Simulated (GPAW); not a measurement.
**AlIr: band structure with PBEsol**

The system is AlIr.

```
CELL_PARAMETERS angstrom
2.99455 0.00000 0.00000
0.00000 2.99455 0.00000
0.00000 0.00000 2.99455
ATOMIC_POSITIONS crystal
Ir 0.50000 0.50000 0.50000
Al 0.00000 0.00000 0.00000
```

The cell comes from a database or a generator and needn't be the stable form of this composition.

- Program: GPAW 26.7.0
- Task: band structure
- Functional: PBEsol
- Potentials or basis: PAW data sets generated in the run's folder for this functional
- Cutoff: 600 eV
- Basis: pw
- k mesh: 9 × 9 × 9
- Occupations: fermi-dirac, width 0.05 eV
- Spin: no spin polarisation
- Maxiter: 150
- Band path: GXMGRX,MR
- Band points: 80

The pressure is -0.8 GPa and the band gap along the path is none (metal or under the smearing width).

Levels at the corners of the path, in eV from the Fermi level:
```tsv
point	band 6	band 7	band 8	band 9	band 10	band 11	band 12
Γ	-5.78	-1.71	-1.71	-1.71	4.30	4.30	4.30
X	-5.00	-3.64	-3.64	-1.42	0.30	5.94	9.16
M	-3.19	-3.19	-3.19	-3.19	-0.22	2.31	5.21
Γ	-5.78	-1.71	-1.71	-1.71	4.30	4.30	4.30
R	-6.68	-0.11	-0.11	1.07	2.07	2.07	2.07
X	-5.00	-3.64	-3.64	-1.42	0.30	5.94	9.16
M	-3.19	-3.19	-3.19	-3.19	-0.22	2.31	5.21
R	-6.68	-0.11	-0.11	1.07	2.07	2.07	2.07
```

Wall time 55 s on 1 thread of Arm Neoverse N1 (shared host), peak memory 0.21 GiB.

Caveat: spin-orbit coupling is left out, which moves the levels of the heavy elements.
